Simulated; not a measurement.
How much do the gradients of SO₂ depend on the method?

Cell: a Materials Project structure (computed, not necessarily an observed phase), ions relaxed with PBE at fixed cell.

Space group Aea2 (No. 41); a = 5.9035, b = 5.7980, c = 6.1014 Å.

```csv
site,Wyckoff,site symmetry,x,y,z
S,4a,..2,0.5000,0.0000,0.4948
O,8b,1,0.3582,0.1573,0.6206
```

One atom of each set is listed; the run and its k-mesh use a cell of 6 atoms with edges of 5.90, 4.21, 4.21 Å.

First run. All values are calculated (DFT, PBE, plane waves and PAW, scalar-relativistic, 420 eV cutoff, Γ-centred 6×8×8 k-points, Fermi–Dirac smearing 0.01 eV), not measured.

```
site  V_zz (10²¹ V/m²)     η
   S            -15.85  0.62
   O            -10.76  0.04
```

Second run. The same atoms and settings, except that the functional is r2SCAN and the cutoff is 500 eV.

(1) What does the second run give?

Answers

(1) 

| site | V_zz | η | change of V_zz |
| --- | --- | --- | --- |
| S | -16.44 | 0.62 | -0.59 |
| O | -11.34 | 0.04 | -0.58 |

The largest change of V_zz is on S, from -15.85 to -16.44. In per cent, |V_zz| changes by +4 on S, +5 on O (all sites that start above 0.5).

For the second run: The largest force is 0.8 eV/Å, so the atoms aren't at the calculated equilibrium and relaxing them would move these values.

Timing: of two timed runs behind this (inputs of 6 atoms), the shorter needed 68 s of wall time and the longer 70 s, on one thread of Arm Neoverse V1. Launch command: `dft run input.yaml --threads 1 --pin off --max-ram 3072MiB --backend cpu --events-out ev --progress --plain --runs-dir out`. The hosts were shared with other jobs. The program was a development build.
